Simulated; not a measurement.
A first try at an equation of state with a fit of LuN, space group Fm-3m, using the Python package of the program (0.2.0).

The script, `lun_eos.py`:
```python
'''Energy against volume for LuN, with a fit.'''

import warnings

import dft as az
import numpy as np
from pymatgen.analysis.eos import EOS

VECTORS = np.array([
    [0.0, 2.383, 2.383],
    [2.383, 0.0, 2.383],
    [2.383, 2.383, 0.0],
])
SITES = [
    ('Lu', [0.0, 0.0, 0.0]),
    ('N', [0.5, 0.5, 0.5]),
]


def on_lattice(cell):
    crystal = az.Crystal(lattice=az.Lattice.of(cell))
    for symbol, position in SITES:
        crystal = crystal.atom(symbol, position)
    return crystal

warnings.simplefilter('ignore', az.DeckWarning)

# uniform scaling of the cell
volumes, energies, pressures = [], [], []
for scale in np.linspace(0.94, 1.06, 7):
    cell = VECTORS * scale ** (1 / 3)
    base = (
        on_lattice(cell).calculation()
        .occupations('Fixed')
        .functional('pbesol')
        .basis(500)
        .kpoints(8, 8, 8)
        .stress()
    )
    data = base.run(threads=1).report
    volumes.append(abs(np.linalg.det(cell)) / len(SITES))
    energies.append(data['free_energy_ev'] / len(SITES))
    pressures.append(np.trace(data['stress_gpa']) / 3)
    print(f'V = {volumes[-1]:8.4f} A^3/atom  F = {energies[-1]:.5f} eV/atom  P = {pressures[-1]:8.3f} GPa')

for form in ['pourier_tarantola']:
    fit = EOS(eos_name=form).fit(volumes, energies)
    print(f'{form:18s} V0 {fit.v0:8.4f} A^3/atom  B0 {fit.b0_GPa:7.1f} GPa  B1 {fit.b1:5.2f}')
```

```console
$ python lun_eos.py
RunWarning: iter 1: σ=0 fill of 15 bands saw a band overlap (occupied 17.9633 eV > unoccupied 17.3394 eV) — on an unconverged iterate often a transient of an unconverged empty band; one that stands [...]
RunWarning: the bands overlap at the fill by count (15 filled at each k-point of a channel): the highest filled level, 17.799523 eV at k-index 0, stands 0.4493 eV over the lowest empty one, 17.350262 [...]
V =  12.7204 A^3/atom  F = -7496.90970 eV/atom  P =    4.397 GPa
V =  12.9910 A^3/atom  F = -7496.91360 eV/atom  P =    0.295 GPa
V =  13.2617 A^3/atom  F = -7496.91092 eV/atom  P =   -3.393 GPa
V =  13.5323 A^3/atom  F = -7496.90234 eV/atom  P =   -6.711 GPa
V =  13.8030 A^3/atom  F = -7496.88844 eV/atom  P =   -9.695 GPa
V =  14.0736 A^3/atom  F = -7496.86976 eV/atom  P =  -12.377 GPa
V =  14.3443 A^3/atom  F = -7496.84678 eV/atom  P =  -14.787 GPa
pourier_tarantola  V0  13.0117 A^3/atom  B0   185.2 GPa  B1  4.00
```
(Warnings from the package without file and line, shortened, repeats left out.)

No error stopped it. What is wrong with the input all the same?

The fault: fixed occupations, though the bands overlap at this level of theory. Mended:

`lun_eos.py`:
```python
'''Energy against volume for LuN, with a fit.'''

import warnings

import dft as az
import numpy as np
from pymatgen.analysis.eos import EOS

VECTORS = np.array([
    [0.0, 2.383, 2.383],
    [2.383, 0.0, 2.383],
    [2.383, 2.383, 0.0],
])
SITES = [
    ('Lu', [0.0, 0.0, 0.0]),
    ('N', [0.5, 0.5, 0.5]),
]


def on_lattice(cell):
    crystal = az.Crystal(lattice=az.Lattice.of(cell))
    for symbol, position in SITES:
        crystal = crystal.atom(symbol, position)
    return crystal

warnings.simplefilter('ignore', az.DeckWarning)

# uniform scaling of the cell
volumes, energies, pressures = [], [], []
for scale in np.linspace(0.94, 1.06, 7):
    cell = VECTORS * scale ** (1 / 3)
    base = (
        on_lattice(cell).calculation()
        .occupations('fermi_dirac', width=0.05)
        .functional('pbesol')
        .basis(500)
        .kpoints(8, 8, 8)
        .stress()
    )
    data = base.run(threads=1).report
    volumes.append(abs(np.linalg.det(cell)) / len(SITES))
    energies.append(data['free_energy_ev'] / len(SITES))
    pressures.append(np.trace(data['stress_gpa']) / 3)
    print(f'V = {volumes[-1]:8.4f} A^3/atom  F = {energies[-1]:.5f} eV/atom  P = {pressures[-1]:8.3f} GPa')

for form in ['pourier_tarantola']:
    fit = EOS(eos_name=form).fit(volumes, energies)
    print(f'{form:18s} V0 {fit.v0:8.4f} A^3/atom  B0 {fit.b0_GPa:7.1f} GPa  B1 {fit.b1:5.2f}')
```

The mended script runs so:

Running `python lun_eos.py` prints:
```text
V =  12.7204 A^3/atom  F = -7496.91235 eV/atom  P =    4.054 GPa
V =  12.9910 A^3/atom  F = -7496.91570 eV/atom  P =   -0.008 GPa
V =  13.2617 A^3/atom  F = -7496.91255 eV/atom  P =   -3.660 GPa
V =  13.5323 A^3/atom  F = -7496.90355 eV/atom  P =   -6.939 GPa
V =  13.8030 A^3/atom  F = -7496.88930 eV/atom  P =   -9.880 GPa
V =  14.0736 A^3/atom  F = -7496.87034 eV/atom  P =  -12.517 GPa
V =  14.3443 A^3/atom  F = -7496.84716 eV/atom  P =  -14.886 GPa
pourier_tarantola  V0  12.9904 A^3/atom  B0   184.7 GPa  B1  4.08
```

Total energies depend on the potentials; only differences at equal settings carry meaning. Pressure is positive in compression. At these settings the cell as given stands under about -7 GPa, so it isn't at this functional's equilibrium volume. The starting cell is as deposited in a crystallographic database; the results hold for this polymorph, which needn't be the stable one. Finished in 9.4 s on 1 thread of Arm Neoverse V2, on a shared host, peak memory 0.45 GiB.
